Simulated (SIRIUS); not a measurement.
# Ta2Se (P4/nmm) in SIRIUS: reference runs

Aim: a first look at Ta2Se with PBEsol, on the cell as given.

Program: SIRIUS 7.12.0. These are calculated values, not measurements. Logs are shortened: lines on timing, memory, paths and dates and some standing lists are left out, and cuts for length are marked. The log counts tension as positive stress, the text compression.

### Step 1. Starting point

The structure is tetragonal, space group P4/nmm (No. 129). The conventional cell has a = 3.375 Å, b = 3.375 Å, c = 9.832 Å, α = 90.00°, β = 90.00°, γ = 90.00°. Around Ta (site symmetry 4mm) lie 9 Ta at 2.83 to 3.17 Å and 1 Se at 2.84 Å. Ta (site symmetry 4mm) is surrounded by 4 Se at 2.67 Å and 4 Ta at 2.90 Å. Se (site symmetry 4mm) is surrounded by 5 Ta at 2.67 to 2.84 Å.

### Step 2. Single point, PBEsol

The input, sirius.json:

```json
{
  "control": {
    "processing_unit": "cpu",
    "std_evp_solver_name": "lapack",
    "gen_evp_solver_name": "lapack",
    "verbosity": 2,
    "print_forces": true,
    "ortho_rf": true,
    "use_second_variation": true,
    "rmt_max": 3.0,
    "num_bands_to_print": 24,
    "save_wf": true
  },
  "parameters": {
    "electronic_structure_method": "full_potential_lapwlo",
    "xc_functionals": ["XC_GGA_X_PBE_SOL", "XC_GGA_C_PBE_SOL"],
    "core_relativity": "dirac",
    "valence_relativity": "iora",
    "num_fv_states": 95,
    "smearing": "fermi_dirac",
    "smearing_width": 0.0018374661,
    "pw_cutoff": 20,
    "gk_cutoff": 3.64,
    "lmax_apw": 11,
    "lmax_rho": 8,
    "lmax_pot": 8,
    "num_mag_dims": 0,
    "auto_rmt": 0,
    "ngridk": [8, 8, 3],
    "shiftk": [0, 0, 0],
    "num_dft_iter": 80,
    "energy_tol": 1e-07,
    "density_tol": 1e-05,
    "use_symmetry": true
  },
  "settings": {"tol_ne": 1e-10},
  "iterative_solver": {"type": "exact"},
  "mixer": {"type": "anderson", "beta": 0.5, "max_history": 8},
  "unit_cell": {
    "lattice_vectors": [[6.3778256706, 0.0, 0.0], [0.0, 6.3778256706, 0.0], [0.0, 0.0, 18.5797872573]],
    "atom_types": ["Se", "Ta"],
    "atom_files": {"Se": "Se.json", "Ta": "Ta.json"},
    "atoms": {
      "Se": [[0.0, 0.5, 0.6335], [0.5, 0.0, 0.3665]],
      "Ta": [[0.0, 0.5, 0.9224], [0.5, 0.0, 0.0776], [0.0, 0.5, 0.2447], [0.5, 0.0, 0.7553]]
    }
  }
}
```

The input, Se.json:

```json
{
  "name": "selenium",
  "symbol": "Se",
  "number": 34,
  "mass": 78.96,
  "rmin": 1e-06,
  "rmt": 2.31,
  "nrmt": 800,
  "rinf": 13.6,
  "core": "1s2s2p3s",
  "valence": [
    {"basis": [{"enu": 0.19, "dme": 0, "n": 0, "auto": 0}, {"enu": 0.19, "dme": 1, "n": 0, "auto": 0}]},
    {"l": 0, "n": 1, "basis": [{"enu": 0.1417, "dme": 0, "n": 0, "auto": 0}]},
    {"l": 1, "n": 2, "basis": [{"enu": 0.29, "dme": 0, "n": 0, "auto": 0}]},
    {"l": 2, "n": 3, "basis": [{"enu": 0.29, "dme": 0, "n": 0, "auto": 0}]},
    {"l": 3, "n": 4, "basis": [{"enu": 0.29, "dme": 0, "n": 0, "auto": 0}]}
  ],
  "lo": [
    {
      "l": 0,
      "basis": [{"enu": 0.1417, "dme": 0, "n": 0, "auto": 0}, {"enu": 0.1417, "dme": 1, "n": 0, "auto": 0}]
    },
    {
      "l": 0,
      "basis": [{"enu": 0.1417, "dme": 1, "n": 0, "auto": 0}, {"enu": 0.1417, "dme": 2, "n": 0, "auto": 0}]
    },
    {
      "l": 0,
      "basis": [{"enu": 0.1417, "dme": 0, "n": 0, "auto": 0}, {"enu": 2.3905, "dme": 0, "n": 0, "auto": 0}]
    },
    {"l": 1, "basis": [{"enu": 0.29, "dme": 0, "n": 0, "auto": 0}, {"enu": 0.29, "dme": 1, "n": 0, "auto": 0}]},
    {
      "l": 1,
      "basis": [{"enu": -5.0706, "dme": 0, "n": 3, "auto": 1}, {"enu": -5.0706, "dme": 1, "n": 3, "auto": 1}]
    },
    {
      "l": 1,
      "basis": [{"enu": -5.0706, "dme": 1, "n": 3, "auto": 1}, {"enu": 0.29, "dme": 0, "n": 0, "auto": 0}]
    },
    {"l": 1, "basis": [{"enu": 0.29, "dme": 0, "n": 0, "auto": 0}, {"enu": 3.7382, "dme": 0, "n": 0, "auto": 0}]},
    {"l": 2, "basis": [{"enu": 0.29, "dme": 0, "n": 0, "auto": 0}, {"enu": 0.29, "dme": 1, "n": 0, "auto": 0}]},
    {
      "l": 2,
      "basis": [{"enu": -1.4295, "dme": 0, "n": 3, "auto": 1}, {"enu": -1.4295, "dme": 1, "n": 3, "auto": 1}]
    },
    {
      "l": 2,
      "basis": [{"enu": -1.4295, "dme": 1, "n": 3, "auto": 1}, {"enu": 0.29, "dme": 0, "n": 0, "auto": 0}]
    },
    {"l": 2, "basis": [{"enu": 0.29, "dme": 0, "n": 0, "auto": 0}, {"enu": 4.188, "dme": 0, "n": 0, "auto": 0}]},
    {"l": 3, "basis": [{"enu": 0.29, "dme": 0, "n": 0, "auto": 0}, {"enu": 0.29, "dme": 1, "n": 0, "auto": 0}]},
    {"l": 3, "basis": [{"enu": 0.29, "dme": 0, "n": 0, "auto": 0}, {"enu": 3.5508, "dme": 0, "n": 0, "auto": 0}]}
  ],
  "free_atom": [... radial grid and density of the free atom, the start of the SCF ...]
}
```

The input, Ta.json:

```json
{
  "name": "tantalum",
  "symbol": "Ta",
  "number": 73,
  "mass": 180.94788,
  "rmin": 1e-06,
  "rmt": 2.55,
  "nrmt": 800,
  "rinf": 15.8,
  "core": "1s2s2p3s3p3d4s4p4d",
  "valence": [
    {"basis": [{"enu": 0.19, "dme": 0, "n": 0, "auto": 0}, {"enu": 0.19, "dme": 1, "n": 0, "auto": 0}]},
    {"l": 0, "n": 1, "basis": [{"enu": 0.29, "dme": 0, "n": 0, "auto": 0}]},
    {"l": 1, "n": 2, "basis": [{"enu": 0.29, "dme": 0, "n": 0, "auto": 0}]},
    {"l": 2, "n": 3, "basis": [{"enu": 0.29, "dme": 0, "n": 0, "auto": 0}]},
    {"l": 3, "n": 4, "basis": [{"enu": 0.29, "dme": 0, "n": 0, "auto": 0}]},
    {"l": 4, "n": 5, "basis": [{"enu": 0.29, "dme": 0, "n": 0, "auto": 0}]}
  ],
  "lo": [
    {"l": 0, "basis": [{"enu": 0.29, "dme": 0, "n": 0, "auto": 0}, {"enu": 0.29, "dme": 1, "n": 0, "auto": 0}]},
    {
      "l": 0,
      "basis": [{"enu": -2.2472, "dme": 0, "n": 5, "auto": 1}, {"enu": -2.2472, "dme": 1, "n": 5, "auto": 1}]
    },
    {
      "l": 0,
      "basis": [{"enu": -2.2472, "dme": 1, "n": 5, "auto": 1}, {"enu": 0.29, "dme": 0, "n": 0, "auto": 0}]
    },
    {"l": 0, "basis": [{"enu": 0.29, "dme": 0, "n": 0, "auto": 0}, {"enu": 2.7506, "dme": 0, "n": 0, "auto": 0}]},
    {"l": 1, "basis": [{"enu": 0.29, "dme": 0, "n": 0, "auto": 0}, {"enu": 0.29, "dme": 1, "n": 0, "auto": 0}]},
    {
      "l": 1,
      "basis": [{"enu": -1.0203, "dme": 0, "n": 5, "auto": 1}, {"enu": -1.0203, "dme": 1, "n": 5, "auto": 1}]
    },
    {
      "l": 1,
      "basis": [{"enu": -1.0203, "dme": 1, "n": 5, "auto": 1}, {"enu": 0.29, "dme": 0, "n": 0, "auto": 0}]
    },
    {"l": 1, "basis": [{"enu": 0.29, "dme": 0, "n": 0, "auto": 0}, {"enu": 3.1197, "dme": 0, "n": 0, "auto": 0}]},
    {"l": 2, "basis": [{"enu": 0.29, "dme": 0, "n": 0, "auto": 0}, {"enu": 0.29, "dme": 1, "n": 0, "auto": 0}]},
    {"l": 2, "basis": [{"enu": 0.29, "dme": 1, "n": 0, "auto": 0}, {"enu": 0.29, "dme": 2, "n": 0, "auto": 0}]},
    {"l": 2, "basis": [{"enu": 0.29, "dme": 0, "n": 0, "auto": 0}, {"enu": 2.6891, "dme": 0, "n": 0, "auto": 0}]},
    {"l": 3, "basis": [{"enu": 0.29, "dme": 0, "n": 0, "auto": 0}, {"enu": 0.29, "dme": 1, "n": 0, "auto": 0}]},
    {
      "l": 3,
      "basis": [{"enu": -0.4947, "dme": 0, "n": 4, "auto": 1}, {"enu": -0.4947, "dme": 1, "n": 4, "auto": 1}]
    },
    {
      "l": 3,
      "basis": [{"enu": -0.4947, "dme": 1, "n": 4, "auto": 1}, {"enu": 0.29, "dme": 0, "n": 0, "auto": 0}]
    },
    {"l": 3, "basis": [{"enu": 0.29, "dme": 0, "n": 0, "auto": 0}, {"enu": 3.8579, "dme": 0, "n": 0, "auto": 0}]},
    {"l": 4, "basis": [{"enu": 0.29, "dme": 0, "n": 0, "auto": 0}, {"enu": 0.29, "dme": 1, "n": 0, "auto": 0}]},
    {"l": 4, "basis": [{"enu": 0.29, "dme": 0, "n": 0, "auto": 0}, {"enu": 3.2427, "dme": 0, "n": 0, "auto": 0}]}
  ],
  "free_atom": [... radial grid and density of the free atom, the start of the SCF ...]
}
```

The input, sirius_start.json:

```json
{
  "control": {
    "processing_unit": "cpu",
    "std_evp_solver_name": "lapack",
    "gen_evp_solver_name": "lapack",
    "verbosity": 1,
    "print_forces": false,
    "ortho_rf": true,
    "use_second_variation": true,
    "rmt_max": 3.0,
    "num_bands_to_print": 24,
    "save_wf": false
  },
  "parameters": {
    "electronic_structure_method": "full_potential_lapwlo",
    "xc_functionals": ["XC_LDA_X", "XC_LDA_C_PW"],
    "core_relativity": "dirac",
    "valence_relativity": "iora",
    "num_fv_states": 95,
    "smearing": "fermi_dirac",
    "smearing_width": 0.0055123983,
    "pw_cutoff": 20,
    "gk_cutoff": 2.91,
    "lmax_apw": 11,
    "lmax_rho": 8,
    "lmax_pot": 8,
    "num_mag_dims": 0,
    "auto_rmt": 0,
    "ngridk": [3, 3, 1],
    "shiftk": [0, 0, 0],
    "num_dft_iter": 30,
    "energy_tol": 0.01,
    "density_tol": 0.05,
    "use_symmetry": true
  },
  "settings": {"tol_ne": 1e-10},
  "iterative_solver": {"type": "exact"},
  "mixer": {"type": "anderson", "beta": 0.5, "max_history": 8},
  "unit_cell": {
    "lattice_vectors": [[6.3778256706, 0.0, 0.0], [0.0, 6.3778256706, 0.0], [0.0, 0.0, 18.5797872573]],
    "atom_types": ["Se", "Ta"],
    "atom_files": {"Se": "Se.json", "Ta": "Ta.json"},
    "atoms": {
      "Se": [[0.0, 0.5, 0.6335], [0.5, 0.0, 0.3665]],
      "Ta": [[0.0, 0.5, 0.9224], [0.5, 0.0, 0.0776], [0.0, 0.5, 0.2447], [0.5, 0.0, 0.7553]]
    }
  }
}
```

Potentials or basis: all-electron FP-LAPW, apw+lo standard.

Command:

```console
OMP_NUM_THREADS=1 sirius.scf --input=sirius_start.json --output=start.json
OMP_NUM_THREADS=1 sirius.scf --input=sirius.json --output=output.json --task=1
```

The log of the run:

```text
[info] SIRIUS version : 7.12.0
[info] number of MPI ranks           : 1
[info] MPI grid                      : 1 1
[info] maximum number of OMP threads : 1
[fft] FFT context for density and potential
[fft] =====================================
[fft]   plane wave cutoff                     : 20
[fft]   grid size                             : 45 45 125   total : 253125
[fft]   grid limits                           : -22 22   -22 22   -62 62
[fft]   number of G-vectors within the cutoff : 102279
[fft]   number of G-shells                    : 7312
[fft] FFT context for coarse grid
[fft] =====================================
[fft]   plane wave cutoff                     : 7.28
[fft]   grid size                             : 18 18 48   total : 15552
[fft]   grid limits                           : -8 9   -8 9   -23 24
[fft]   number of G-vectors within the cutoff : 4963
[fft]   number of G-shells                    : 440
[unit cell] lattice vectors
[unit cell]   a1 :       6.3778256706      0.0000000000      0.0000000000
[unit cell]   a2 :       0.0000000000      6.3778256706      0.0000000000
[unit cell]   a3 :       0.0000000000      0.0000000000     18.5797872573
[unit cell] reciprocal lattice vectors
[unit cell]   b1 :       0.9851610301      0.0000000000      0.0000000000
[unit cell]   b2 :       0.0000000000      0.9851610301      0.0000000000
[unit cell]   b3 :       0.0000000000      0.0000000000      0.3381731567
[unit cell] unit cell volume :       755.76369442 [a.u.^3]
[unit cell] 1/sqrt(omega)    :         0.03637533
[unit cell] MT volume        :       381.08893649 (50.42%)
[unit cell] IT volume        :       374.67475793 (49.58%)
[unit cell] number of atom types : 2
[unit cell] type id : 0 symbol : Se mt_radius :   2.310000 num_atoms : 2
[unit cell] type id : 1 symbol : Ta mt_radius :   2.550000 num_atoms : 4
[unit cell] total number of atoms : 6
[unit cell] number of symmetry classes : 3
[unit cell] atom id  type id  class id             position                      vector_field
[unit cell] ------------------------------------------------------------------------------------------
[unit cell]      0        0        0      0.00000   0.50000   0.63350      0.00000   0.00000   0.00000
[unit cell]      1        0        0      0.50000   0.00000   0.36650      0.00000   0.00000   0.00000
[unit cell]      2        1        1      0.00000   0.50000   0.92240      0.00000   0.00000   0.00000
[... 549 lines left out ...]
    atom class : 2, core leakage : 1.23473e-06
[find] Charges and magnetic moments
[find] --------------------------------------------------------------------------------
[find] atom      charge    core leakage
[find] --------------------------------------------------------------------------------
[find]    0   32.335364    5.465716e-06
[find]    1   32.335364    5.465716e-06
[find]    2   71.053493    1.239460e-06
[find]    3   71.053493    1.239460e-06
[find]    4   70.987817    1.234729e-06
[find]    5   70.987817    1.234729e-06
[find] total core leakage    : 1.58798109e-05
[find] interstitial charge   : 11.246623
[find] total charge          : 359.999971
[find] Energy
[find] --------------------------------------------------------------------------------
[find] valence_eval_sum               :    -138.15828391
[find] core_eval_sum                  :  -40888.75422358
[find] kinetic energy                 :   75111.66110265
[find] enuc                           :  -83898.62402605
[find] <rho|V^{XC}>                   :   -1875.31701327
[find] <rho|E^{XC}>                   :   -1424.56634489
[find] <mag|B^{XC}>                   :       0.00000000
[find] <rho|V^{H}>                    : -114263.25659688
[find] smearing (-TS)                 :      -0.00098122
[find] SCF correction                 :       0.00032329
[find] Total energy                   :  -67343.15724344 (Ha), -134686.31448689 (Ry)
[find] Free energy (E-TS)             :  -67343.15822467 (Ha), -134686.31644933 (Ry)
[find] band gap (eV)                  :       0.00000000
[find] Efermi                         :       0.39523088
[ground_state]
[ground_state] ==== total Forces in Ha/bohr =====
[ground_state] atom:    0, force:       0.0000000      0.0000000      0.0021595
[ground_state] atom:    1, force:       0.0000000      0.0000000     -0.0021595
[ground_state] atom:    2, force:      -0.0000000     -0.0000000      0.0026164
[ground_state] atom:    3, force:      -0.0000000     -0.0000000     -0.0026164
[ground_state] atom:    4, force:       0.0000000     -0.0000000     -0.0030866
[ground_state] atom:    5, force:      -0.0000000     -0.0000000      0.0030866
[ground_state] ==== contribution from density =====
[ground_state] atom:    0, force:       0.0000000      0.0000000      0.3965088
[ground_state] atom:    1, force:      -0.0000000      0.0000000     -0.3965088
[ground_state] atom:    2, force:       0.0000000      0.0000000      0.4771088
[ground_state] atom:    3, force:      -0.0000000     -0.0000000     -0.4771088
[ground_state] atom:    4, force:       0.0000000      0.0000000     -1.0384699
[ground_state] atom:    5, force:       0.0000000      0.0000000      1.0384699
[ground_state] ==== contribution from Hartree potential =====
[ground_state] atom:    0, force:       0.0000000      0.0000000     -0.5559383
[ground_state] atom:    1, force:       0.0000000      0.0000000      0.5559383
[ground_state] atom:    2, force:       0.0000000     -0.0000000     -0.4448485
[ground_state] atom:    3, force:       0.0000000      0.0000000      0.4448485
[ground_state] atom:    4, force:       0.0000000      0.0000000      0.9879988
[ground_state] atom:    5, force:      -0.0000000     -0.0000000     -0.9879988
[ground_state] ==== contribution from IBS =====
[ground_state] atom:    0, force:       0.0000000      0.0000000      0.1615890
[ground_state] atom:    1, force:       0.0000000      0.0000000     -0.1615890
[ground_state] atom:    2, force:      -0.0000000      0.0000000     -0.0296440
[ground_state] atom:    3, force:      -0.0000000      0.0000000      0.0296440
[ground_state] atom:    4, force:       0.0000000     -0.0000000      0.0473846
[ground_state] atom:    5, force:       0.0000000     -0.0000000     -0.0473846
```

Wall time 11 min (1 thread of Intel Xeon 6975P-C (Granite Rapids), shared host); peak memory 1.3 GiB.

Results:

| Property | Result |
| --- | --- |
| Free energy | -1832500.6895 eV |
| Largest force | 0.159 eV/Å |
| Band gap on the k mesh | none (metal or under the smearing width) |
| All electrons inside the program's atomic spheres | Ta 71.05, 70.99; Se 32.34 (radii Se 2.31, Ta 2.55 bohr) |

Forces on the atoms (eV/Å):
```
Ta   0.000  0.000  0.135
Ta   0.000  0.000 -0.135
Ta   0.000  0.000 -0.159
Ta   0.000  0.000  0.159
Se   0.000  0.000  0.111
Se   0.000  0.000 -0.111
```

Spin-orbit coupling is left out, which matters for the levels of Ta.
